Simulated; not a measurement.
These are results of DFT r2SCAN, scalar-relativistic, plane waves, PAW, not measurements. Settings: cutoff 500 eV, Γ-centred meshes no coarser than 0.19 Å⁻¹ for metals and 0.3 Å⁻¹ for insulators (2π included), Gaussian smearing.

These are static lattice energies at zero pressure. The comparison covers the computed candidates alone. The k mesh leaves about 4 meV/atom of noise in metals. No dispersion correction is applied, so the spacing between layers, chains or molecules is poorly fixed, and with it the volume and density (I Cmce). Spin–orbit coupling is left out. No run is spin-polarised.

19 distinct structures were compared, and only named types are asked about.

Question: Which is lower for I, the iodine or the simple cubic structure, and by how much?

Answer: The iodine structure, by 395 meV/atom. It takes 44.2 Å³/atom against 41.1.

Timing: 24 of the runs behind this (r2SCAN cell relaxation) needed 6 s to 6.1 min of wall time each (median 93 s), on 1 to 2 threads of various Arm Neoverse and Intel Xeon processors (where recorded). Some hosts were shared, so the times are rough. The program was a development build.
